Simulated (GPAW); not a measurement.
The system is GaAs.

```
As Ga
1.0
     3.99359    0.00000    0.00000
    -1.99680    3.45855    0.00000
     0.00000    0.00000    6.58611
As Ga
2 2
Direct
  0.66667 0.33333 0.87402
  0.33333 0.66667 0.37402
  0.66667 0.33333 0.49998
  0.33333 0.66667 0.99998
```

Measurements of this composition are mostly on another form, of space group No. 216.

| Quantity | Value |
| --- | --- |
| Program | GPAW 26.7.0 |
| Task | relaxation of cell and atoms |
| Functional | TASK |
| Potentials or basis | GPAW PAW data sets (gpaw-data 1.2.1) |
| Cutoff | 600 eV |
| Basis | pw |
| k mesh | 6 × 6 × 3 |
| Occupations | fermi-dirac, width 0.05 eV |
| Spin | no spin polarisation |

At the start: pressure 3.9 GPa; volume 22.74 Å³/atom.

Q: Where does the relaxation end?

A: Over 6 steps the energy falls by 14.1 meV/atom and the volume is 23.97 Å³/atom (+5.4 %); space group P6_3mc (No. 186, to 0.05 Å).

Step by step:
```tsv
step	energy change (eV)	largest force (eV/Å)	pressure (GPa)	volume (Å³)
1	0.0000	0.0232	3.87	90.97
2	-0.0122	0.0135	3.39	91.50
3	-0.0562	0.0351	0.22	95.53
4	-0.0565	0.0277	0.02	95.83
5	-0.0565	0.0180	-0.02	95.88
6	-0.0565	0.0037	-0.02	95.89
```

Final structure:
```
As Ga
1.0
     4.06528    0.00000    0.00000
    -2.03264    3.52064    0.00000
     0.00000    0.00000    6.69989
As Ga
2 2
Direct
  0.66667 0.33333 0.87399
  0.33333 0.66667 0.37399
  0.66667 0.33333 0.50001
  0.33333 0.66667 0.00001
```

Caveat: the real-space grid changes only in steps as the cell moves; the PAW data sets were made with another functional, which shifts forces and pressure a little.

Run time: the TASK cell relaxation behind this (4 atoms in its input) took 9.3 min (wall time) on one thread of Arm Neoverse V1. The host was shared with other jobs, which can slow a run.
